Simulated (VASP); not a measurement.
# TiS (P-6m2) in VASP: a series of runs, part 2 of 2

VASP 6.6.1.

## 3. Relaxation of cell and atoms, LDA

Contents of INCAR:

```
PREC = Accurate ; ENCUT = 600
EDIFF = 1E-6 ; ISMEAR = 0
SIGMA = 0.1 ; LREAL = False
LASPH = True ; NELM = 80
ALGO = Fast ; ISIF = 3
LWAVE = False ; LCHARG = False
GGA = CA ; IBRION = 2
NSW = 70 ; EDIFFG = -0.005
```

Contents of KPOINTS:

```
regular mesh
0
Gamma
  15 15 14
```

Contents of POSCAR:

```
TiS
1.0
    3.2676892903      0.0000000000      0.0000000000
   -1.6338446452      2.8299019371      0.0000000000
    0.0000000000      0.0000000000      3.2196235268
Ti S
1 1
Direct
    0.6666666667      0.3333333333      0.0000000000
    0.0000000000      0.0000000000      0.5000000000
```

Potentials or basis: VASP PAW LDA potentials, release 64 (Ti_sv, S).

Run with:

```bash
$ cat potpaw_LDA.64/Ti_sv/POTCAR potpaw_LDA.64/S/POTCAR > POTCAR
$ mpirun -np 1 vasp_std > vasp.out
```

OUTCAR:

```text
PREC = Accurate
   ENCUT = 600
   EDIFF = 1E-6
   ISMEAR = 0
   LREAL = False
   LASPH = True
   NELM = 80
   ISIF = 3
   GGA = CA
   IBRION = 2
   NSW = 70
   EDIFFG = -0.005

 ion  position               nearest neighbor table
   1  0.667  0.333  0.000-   2 2.48   2 2.48   2 2.48   2 2.48   2 2.48   2 2.48
   2  0.000  0.000  0.500-   1 2.48   1 2.48   1 2.48   1 2.48   1 2.48   1 2.48

  LATTYP: Found a hexagonal cell.
 ALAT       =     3.2676892903
 C/A-ratio  =     0.9852905955

  Lattice vectors:

 A1 = (   3.2676892903,   0.0000000000,   0.0000000000)
 A2 = (  -1.6338446452,   2.8299019371,   0.0000000000)
 A3 = (   0.0000000000,   0.0000000000,   3.2196235268)

Analysis of symmetry for initial positions (statically):
=====================================================================
 Subroutine PRICEL returns:
 Original cell was already a primitive cell.

 Routine SETGRP: Setting up the symmetry group for a
 hexagonal supercell.

 Subroutine GETGRP returns: Found 12 space group operations
 (whereof 12 operations were pure point group operations)
 out of a pool of 24 trial point group operations.

The static configuration has the point symmetry D_3h.

Analysis of symmetry for dynamics (positions and initial velocities):
=====================================================================
 Subroutine PRICEL returns:
 Original cell was already a primitive cell.

 Routine SETGRP: Setting up the symmetry group for a
 hexagonal supercell.

 Subroutine GETGRP returns: Found 12 space group operations
 (whereof 12 operations were pure point group operations)
 out of a pool of 24 trial point group operations.

The dynamic configuration has the point symmetry D_3h.

 Subroutine INISYM returns: Found 12 space group operations
 (whereof 12 operations are pure point group operations),
 and found     1 'primitive' translations

----------------------------------------------------------------------------------------

                                     Primitive cell

  volume of cell :      29.7726

  direct lattice vectors                    reciprocal lattice vectors
     3.267689290  0.000000000  0.000000000     0.306026648  0.176684568  0.000000000
    -1.633844645  2.829901937  0.000000000     0.000000000  0.353369135  0.000000000
     0.000000000  0.000000000  3.219623527     0.000000000  0.000000000  0.310595320

  length of vectors
     3.267689290  3.267689290  3.219623527     0.353369135  0.353369135  0.310595320

  position of ions in fractional coordinates (direct lattice)
     0.666666667  0.333333333  0.000000000
     0.000000000  0.000000000  0.500000000

  ion indices of the primitive-cell ions
   primitive index   ion index
                 1           1
                 2           2

----------------------------------------------------------------------------------------

 KPOINTS: regular mesh

Automatic generation of k-mesh.
 Grid dimensions read from file:
 generate k-points for:   15   15   14

 Generating k-lattice:

  Cartesian coordinates                     Fractional coordinates (reciprocal lattice)
     0.020401777  0.011778971  0.000000000     0.066666667  0.000000000  0.000000000
     0.000000000  0.023557942  0.000000000     0.000000000  0.066666667  0.000000000
     0.000000000  0.000000000  0.022185380     0.000000000  0.000000000  0.071428571

  Length of vectors
     0.023557942  0.023557942  0.022185380

[... 37 lines left out ...]
   total plane-waves  NPLWV =  21952
   dimension x,y,z NGX =    28 NGY =   28 NGZ =   28
   dimension x,y,z NGXF=    56 NGYF=   56 NGZF=   56
   ions per type =               1   1
   NGX,Y,Z   is equivalent  to a cutoff of  14.25, 14.25, 14.46 a.u.
   NGXF,Y,Z  is equivalent  to a cutoff of  28.49, 28.49, 28.92 a.u.
 SYSTEM =  unknown system
   PREC   = accura    normal or accurate (medium, high low for compatibility)
   ISTART =      0    job   : 0-new  1-cont  2-samecut
   ICHARG =      2    charge: 1-file 2-atom 10-const
   ISPIN  =      1    spin polarized calculation?
   LNONCOLLINEAR =      F non collinear calculations
   LSORBIT =      F    spin-orbit coupling
   LASPH  =      T    aspherical Exc in radial PAW
   ENCUT  =  600.0 eV  44.10 Ry    6.64 a.u.   6.53  6.53  6.43*2*pi/ulx,y,z
   NELM   =     80;   NELMIN=  2; NELMDL= -5     # of ELM steps
   EDIFF  = 0.1E-05   stopping-criterion for ELM
   LREAL  =      F    real-space projection
   EDIFFG = -.5E-02   stopping-criterion for IOM
   NSW    =     70    number of steps for IOM
   IBRION =      2    ionic relax: 0-MD 1-quasi-New 2-CG
   NFREE  =      1    steps in history (QN), initial steepest desc. (CG)
   ISIF   =      3    stress and relaxation
   ISYM   =      2    0-nonsym 1-usesym 2-fastsym
   POTIM  = 0.5000    time-step for ionic-motion
   TEBEG  =    0.0;   TEEND  =   0.0 temperature during run
   PSTRESS=    0.0 pullay stress
   NELECT =      18.0000    total number of electrons
   NUPDOWN=      -1.0000    fix difference up-down
   EMIN   =  10.00;   EMAX   =-10.00  energy-range for DOS
   EFERMI =   0.00;   METHOD = LEGACY
   ISMEAR =     0;   SIGMA  =   0.10  broadening in eV -4-tet -1-fermi 0-gaus
   EFERMI_NEDOS =   21; number of points for ismear=-14 and -15
   IALGO  =     68    algorithm
   IMIX   =      4    mixing-type and parameters
     AMIX     =   0.40;   BMIX     =  1.00
     AMIX_MAG =   1.60;   BMIX_MAG =  1.00
  volume/ion in A,a.u.               =      14.89       100.46
  Fermi-wavevector in a.u.,A,eV,Ry     =   1.384288  2.615926 26.072225  1.916254
  Thomas-Fermi vector in A             =   2.508807
   LORBIT       =      0    0 simple, 1 ext, 2 COOP (PROOUT), +10 PAW based schemes
   GGA     = CA    functional components
   LHFCALC =     F    Hartree Fock is set to
   AEXX    =    0.0000 exact exchange contribution
   IVDW    =     0    specifies the selected vdW correction
   LEPSILON=     F    determine dielectric tensor
   LRPA    =     F    only Hartree local field effects (RPA)
 conjugate gradient relaxation of ions
 non-spin polarized calculation
 RMM-DIIS sequential band-by-band and
 Gauss-broadening in eV      SIGMA  =   0.10
  energy-cutoff  :      600.00
  volume of cell :       29.77
 maximum number of plane-waves:      1033
 NGX is ok and might be reduce to    28
   NGX = 13   NGY = 13   NGZ = 13

--------------------------------------- Ionic step        1  -------------------------------------------

 number of electron      18.0000001 magnetization

 Free energy of the ion-electron system (eV)
  ---------------------------------------------------
  ext. energy  EPLUGINS =         0.00000000
  ---------------------------------------------------
  free energy    TOTEN  =       -16.58188013 eV

  energy without entropy =      -16.58027634  energy(sigma->0) =      -16.58107824

 E-fermi :   9.5925     XC(G=0): -11.9792

 val. band max:        9.5916627554   @ k =   0.0667  -0.0000   0.4286
 cond. band min:       9.6128069662   @ k =   0.0667  -0.0000   0.5000
 fundamental gap:      0.0211442108
 Fermi energy:         9.5925132606

 k-point     1 :       0.0000    0.0000    0.0000
  band No.  band energies     occupation
      1     -46.9217      2.00000
      2     -23.6306      2.00000
      3     -23.4494      2.00000
      4     -23.4494      2.00000
      5      -6.0001      2.00000
      6       6.5067      2.00000
      7       6.5067      2.00000
      8       6.9389      2.00000
      9       7.4845      2.00000
     10      10.8712      0.00000
     11      10.8732      0.00000
     12      12.2300      0.00000
     13      13.2280      0.00000
[... 469 lines left out ...]
  FREE ENERGIE OF THE ION-ELECTRON SYSTEM (eV)
  ---------------------------------------------------
  free  energy   TOTEN  =       -16.6345822040 eV

  energy  without entropy=      -16.6330687511  energy(sigma->0) =      -16.63382548

[... ionic steps 4 to 11 ...]

--------------------------------------- Ionic step       12  -------------------------------------------

 number of electron      18.0000001 magnetization

------------------------ aborting loop because EDIFF is reached ----------------------------------------
[... 67 lines left out ...]
--------------------------------------- Ionic step       14  -------------------------------------------

 number of electron      18.0000001 magnetization

 Free energy of the ion-electron system (eV)
  ---------------------------------------------------
  ext. energy  EPLUGINS =         0.00000000
  ---------------------------------------------------
  free energy    TOTEN  =       -16.63524559 eV

  energy without entropy =      -16.63381676  energy(sigma->0) =      -16.63453118

 E-fermi :  10.3671     XC(G=0): -12.2889

 val. band max:       10.3668190936   @ k =   0.0667  -0.0000   0.4286
 cond. band min:      10.3722984128   @ k =   0.3333   0.3333   0.0000
 fundamental gap:      0.0054793192
 Fermi energy:        10.3671072620

 k-point     1 :       0.0000    0.0000    0.0000
  band No.  band energies     occupation
      1     -45.9871      2.00000
      2     -22.7058      2.00000
      3     -22.5067      2.00000
      4     -22.5067      2.00000
      5      -5.5568      2.00000
      6       7.2359      2.00000
      7       7.2359      2.00000
      8       7.7317      2.00000
      9       8.0627      2.00000
     10      11.7855      0.00000
     11      11.7855      0.00000
     12      13.2962      0.00000
     13      13.2962      0.00000
[... 397 lines left out ...]
  FREE ENERGIE OF THE ION-ELECTRON SYSTEM (eV)
  ---------------------------------------------------
  free  energy   TOTEN  =       -16.6352455935 eV

  energy  without entropy=      -16.6338167625  energy(sigma->0) =      -16.63453118

 reached required accuracy - stopping structural energy minimisation
```

It took 33 min on 1 thread of AMD EPYC 7R43 (Zen 3), shared host; peak memory 0.2 GiB.

What came out:

```yaml
Free_energy: -16.6352 eV
Relaxed_volume: 13.99 Å³/atom
Relaxed_cell: a = 3.196 Å, b = 3.196 Å, c = 3.162 Å, α = 90.00°, β = 90.00°, γ = 120.00°
Space_group_after_relaxing_to_0.05_Å: P-6m2 (No. 187)
Energy_gained_by_relaxing: 26.7 meV/atom
Ionic_steps: 14
Pressure_after_relaxing: 0.0 GPa
Band_gap_on_the_k_mesh: none (metal or under the smearing width)
```

The path:
```csv
step,energy change (eV),largest force (eV/Å),pressure (GPa),volume (Å³)
1,0.0000,0.0000,-9.11,29.77
2,0.0132,0.0000,12.49,26.27
3,-0.0527,0.0000,-0.19,28.05
4,-0.0527,0.0000,-0.10,28.01
5,-0.0527,0.0000,0.10,27.98
6,-0.0533,0.0000,0.23,27.94
7,-0.0533,0.0000,0.29,27.92
8,-0.0533,0.0000,0.22,27.93
9,-0.0533,0.0000,0.28,27.93
10,-0.0533,0.0000,0.25,27.94
11,-0.0533,0.0000,0.29,27.93
12,-0.0533,0.0000,-0.46,28.03
13,-0.0534,0.0000,-0.12,27.99
14,-0.0534,0.0000,-0.03,27.97
```

Final structure:
```xyz
2
Lattice="3.1963 0.0000 0.0000 -1.5981 2.7681 0.0000 0.0000 0.0000 3.1617" Properties=species:S:1:pos:R:3 pbc="T T T"
Ti    1.5981    0.9227    0.0000
S     0.0000    0.0000    1.5809
```
